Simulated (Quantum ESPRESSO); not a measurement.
Here is a Quantum ESPRESSO 7.5 calculation.

File pw.in:

```
&CONTROL
  calculation = 'vc-relax'
  prefix = 'pwscf'
  outdir = './tmp'
  pseudo_dir = './pseudo'
  tprnfor = .true.
  tstress = .true.
  disk_io = 'low'
  nstep = 40
  forc_conv_thr = 0.0004
  etot_conv_thr = 1d-05
/
&SYSTEM
  ibrav = 0
  nat = 3
  ntyp = 2
  ecutwfc = 64
  ecutrho = 515
  nbnd = 27
  occupations = 'smearing'
  smearing = 'fd'
  degauss = 0.00367493
/
&ELECTRONS
  conv_thr = 6d-10
  electron_maxstep = 120
  mixing_beta = 0.5
/
&IONS
  ion_dynamics = 'bfgs'
/
&CELL
  cell_dynamics = 'bfgs'
  press = 50
  press_conv_thr = 0.3
/
ATOMIC_SPECIES
Au   196.9666 au_pbesol_v1.uspp.F.UPF
In   114.8180 in_pbesol_v1.4.uspp.F.UPF
CELL_PARAMETERS angstrom
   0.0000000000    3.2510000000    3.2510000000
   3.2510000000    0.0000000000    3.2510000000
   3.2510000000    3.2510000000    0.0000000000
ATOMIC_POSITIONS crystal
Au     0.0000000000    0.0000000000    0.0000000000
In     0.7500000000    0.7500000000    0.7500000000
In     0.2500000000    0.2500000000    0.2500000000
K_POINTS automatic
7 7 7 0 0 0
```

Potentials or basis: GBRV 1.5 PBEsol.

Run with:

```sh
$ OMP_NUM_THREADS=1 mpirun -n 2 pw.x -nk 2 -in pw.in > pw.out
```

Task: What does it give for the band gap on the k mesh?

Result: None (metal or under the smearing width).

Task: Predict the relaxed cell.

Result: a = 4.509 Å, b = 4.509 Å, c = 4.509 Å, α = 60.00°, β = 60.00°, γ = 60.00°.

Task: What does it give for the relaxed volume?

Result: 21.60 Å³/atom.

Task: Predict the space group after relaxing (to 0.05 Å).

Result: Fm-3m (No. 225).

Step by step:
| step | energy change (eV) | largest force (eV/Å) | pressure (GPa) | volume (Å³) |
| --- | --- | --- | --- | --- |
| 1 | 0.0000 | 0.0000 | 0.21 | 68.72 |
| 2 | 0.0109 | 0.0000 | 1.97 | 67.06 |
| 3 | 0.0654 | 0.0000 | 5.31 | 64.61 |
| 4 | 0.0583 | 0.0000 | 4.97 | 64.83 |
| 5 | 0.0588 | 0.0000 | 5.00 | 64.81 |

The run has no spin-orbit coupling, so splittings on Au are missing.

Timing: the PBEsol cell relaxation behind this (3 atoms in its input) took 2.7 min of wall time on 2 MPI ranks of Arm Neoverse V2. The host was shared with other jobs, which can slow a run.
